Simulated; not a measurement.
LaI: relax at fixed volume, PBE (computed with an electronic-structure code, plane waves, PAW)

```
La I
1.0
     3.92920    0.00000    0.00000
    -1.96460    3.40279    0.00000
     0.00000    0.00000    9.71200
La I
2 2
Direct
  0.00000 0.00000 0.00000
  0.00000 0.00000 0.50000
  0.33333 0.66667 0.25000
  0.66667 0.33333 0.75000
```

Launched as:

```bash
dft run input.yaml --threads 4 --pin off --max-ram 6144MiB --backend cpu --events-out ev --progress --plain --runs-dir out
```

Input file:

```yaml
crystal:
  lattice:
    - [3.9292016309, -1.0e-10, 0.0]
    - [-1.9646008154, 3.402788429, 0.0]
    - [0.0, 0.0, 9.7120008381]
  atoms:
    - { symbol: La, position: [0.0, 0.0, 0.0] }
    - { symbol: La, position: [0.0, 0.0, 0.5] }
    - { symbol: I, position: [0.3333333333, 0.6666666667, 0.25] }
    - { symbol: I, position: [0.6666666667, 0.3333333333, 0.75] }
basis:
  ecutwfc: 420
  ecutrho_ratio: 4
kpoints:
  mp_grid: { grid: [8, 8, 4] }
hamiltonian:
  xc: pbe
scf:
  occupations: { method: gaussian, width: 0.05 }
output:
  forces: true
  stress: true
  eigenvalues: true
relax:
  f_tol: 0.015
  max_steps: 40
  cell: { stress_tol: 0.15, fix: [volume] }
```

Output (shortened):

```
Engine: dft, aarch64-unknown-linux-gnu
Crystal: 4 atoms, lattice volume = 129.852 Å³
Basis set: ecut = 420 eV, 2553 PW (Γ), exchange–correlation on 54×54×144 points (8 copies of the dense FFT grid, shifted against one another)
Bands: 34, of which v1, the nominal top of the filled ones, is band 28 counted from 1 (27 counted from 0)
Symmetry: 24 space group operations
Space group: P63/mmc (ITA 194), of the structure as read, at distance tolerance 5.1e-5 Å
k-points: 30 of 256
Initial wavefunctions: pseudopotential atomic-orbital guess
Functional: x = pbe(κ = 0.804, μ = 0.2195149727645171), c = pbe(β = 0.06672455060314922)
SCF iter   1: F=—  HF=-27530.293670 eV  |F-HF|=—  |Δ(HF+E_count)|=         —  Δρ=2.86e-3  dr2=1.42e-2  ethr=1.77e-3  ⟨swp⟩=9.8  Hψ=5275  notcnv=0
[…]
SCF 3 converged in 5 iterations: F = -27530.291866 eV  dr2 = 7.57e-11
SCF converged after 5 iterations
Free energy (F): -27530.291866 eV
Harris-Foulkes:  -27530.291866 eV  (|F-HF|=2.55e-11)
Internal energy: -27530.287414 eV  (E = F + TS)
E sigma→0 (E₀):  -27530.289640 eV
Entropy (-TS):   -0.004452 eV (-1.113 meV/atom)
Fermi energy:    12.311944 eV
--- Forces (eV/Å), atoms counted from 1 ---
  atom   1  La     0.00000000     0.00000000     0.00000000
  atom   2  La     0.00000000     0.00000000     0.00000000
  atom   3  I     -0.00000000    -0.00000000     0.00000000
  atom   4  I      0.00000000     0.00000000     0.00000000
--- Stress (GPa, compression-positive) ---
        1.163652       0.000000       0.000000
        0.000000       1.163652       0.000000
        0.000000       0.000000       0.985120
  P = ⅓ Tr σ = 1.1041 GPa (11.041 kbar)
--- Relaxed structure (2 steps of the walk, 2 accepted, 1 SCFs on fresh bases) ---
  F+E_penalty+E_count = -27530.29186565 eV   max|allowed force component| = 3.238e-17 eV/Å   (the final SCF, on the basis selected at the relaxed cell)
  cell:  # Å, volume = 129.8518 Å³
    - [3.9383017522860997, -7.905011112386573e-11, 0.0]
    - [-1.9691508760745902, 3.410669365288057, 0.0]
    - [0.0, 0.0, 9.667170206489093]
  atoms:
    - { symbol: La, position: [-5.394926625418682e-38, 1.473921364238169e-37, 0.0] }
    - { symbol: La, position: [4.5663207160586275e-37, 1.473921364356508e-37, 0.5] }
    - { symbol: I, position: [0.3333333333333333, 0.6666666666666667, 0.25] }
    - { symbol: I, position: [0.6666666666666667, 0.33333333333333337, 0.75] }
```

In short: gap on the mesh zero (metallic on this mesh); pressure 1.1 GPa; final cell a = 3.938 Å, b = 3.938 Å, c = 9.667 Å, α = 90.00°, β = 90.00°, γ = 120.00°.

Time: 16 s on 4 threads of Arm Neoverse N1 (shared host), peak memory 0.59 GiB.

Caveats: spin–orbit coupling is left out.
